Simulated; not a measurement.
TiAu:

```xyz
2
Lattice="3.2540 0.0000 0.0000 0.0000 3.2540 0.0000 0.0000 0.0000 3.2540" Properties=species:S:1:pos:R:3 pbc="T T T"
Au    0.0000    0.0000    0.0000
Ti    1.6270    1.6270    1.6270
```

Measurements of this composition are mostly on another form, of space group No. 51.

- Program: an electronic-structure code
- Task: relaxation of cell and atoms
- Functional: PBEsol0
- Potentials or basis: built-in PAW
- Cutoff: 420 eV (not typed: the program's choice for these potentials)
- k mesh: 4 × 4 × 4
- Occupations: fermi-dirac, width 0.05 eV
- Spin: no spin polarisation

At the start: volume 17.23 Å³/atom.

Task: Where does the relaxation end?

Result: It ends after 5 steps and the volume is 16.49 Å³/atom (-4.3 %); space group Pm-3m (No. 221, to 0.05 Å).

Step by step:
```tsv
step	energy change (eV)	largest force (eV/Å)	volume (Å³)
1	0.0000	0.0000	34.46
2	-0.0334	0.0000	33.19
3	-0.0343	0.0000	32.95
4	-0.0343	0.0000	32.97
5	-0.0334	0.0000	32.97
```

Final structure:
```
CELL_PARAMETERS angstrom
3.20666 0.00000 0.00000
0.00000 3.20666 0.00000
0.00000 0.00000 3.20666
ATOMIC_POSITIONS crystal
Au 0.00000 0.00000 0.00000
Ti 0.50000 0.50000 0.50000
```

Caveat: the k mesh is coarse (spacing up to 0.48 Å⁻¹), so the values aren't converged, least of all with exact exchange; the plane-wave basis is chosen anew once the cell has moved, so the energies of steps on either side of that aren't comparable; the PAW data sets come from PBE, with cores solved anew for the run's functional, which leaves a small shift of forces and pressure.

Timing: the PBEsol0 cell relaxation behind this (2 atoms in its input) took 1.7 min (wall time) on one NVIDIA H100 GPU, with 2 threads of AMD EPYC 7R13 (Zen 3). The host was shared, so the time is rough. The program was a development build.
